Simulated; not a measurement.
## TiAl$_{2}$ (Cmmm), comparing deformations

All numbers below come from DFT PBE, scalar-relativistic, plane waves, PAW. The runs took a 420 eV cutoff, a Γ-centred 12×12×12 mesh and Gaussian smearing (0.15 eV). No spin polarisation. Energies are free energies at this smearing, counted from the undisturbed cell; pressure is positive in compression.

Reference structure (relaxed at this level; it needn't be the usual structure):

```
Ti Al
1.0
     1.96664   -6.07474    0.00000
     1.96664    6.07474    0.00000
     0.00000    0.00000    4.00775
Ti Al
2 4
Direct
  0.65602 0.34398 0.00000
  0.34398 0.65602 0.00000
  0.00000 0.00000 0.00000
  0.82709 0.17291 0.50000
  0.17291 0.82709 0.50000
  0.50000 0.50000 0.50000
```

The cell is strained by ε times a Voigt pattern (xx, yy, zz, yz, xz, xy; engineering shear) with fractional coordinates fixed. τ = (1/V0) dE/dε comes from the stress tensor. Of each scan, only the three points used here are listed.

```
           pattern        ε  τ (GPa)
(0, 0, 1, 0, 0, 0)  -0.0150    -2.93
(0, 0, 1, 0, 0, 0)   0.0000     0.03
(0, 0, 1, 0, 0, 0)   0.0150     2.78
(0, 0, 0, 1, 0, 0)  -0.0100    -0.97
(0, 0, 0, 1, 0, 0)   0.0000     0.00
(0, 0, 0, 1, 0, 0)   0.0050     0.49
```

Q: Which constants do the scans give, and which deformation costs least for the same size of strain tensor?

A: The slope dτ/dε at zero (parabola through three points) is pᵀCp: (0, 0, 1, 0, 0, 0) gives C33 = 190 GPa; (0, 0, 0, 1, 0, 0) gives C44 = 97 GPa. The size of the strain tensor, ε:ε, is ε² times 1.0, 0.5. Per unit of it the stiffnesses are 190, 195 GPa, so (0, 0, 1, 0, 0, 0) is the softest of these, level with (0, 0, 0, 1, 0, 0): at ε:ε = (1 %)² the quadratic term costs 0.95 meV/atom against 0.97 for the stiffest. These are clamped-ion values.

Forces appear on the atoms along this scan, and letting them relax would lower the energy and soften the response. In a metal these slopes depend on the k mesh and the smearing.

Cost: 14 runs of about 8.2 core-minutes in all, on AMD EPYC 7R43 (Zen 3) (shared hosts).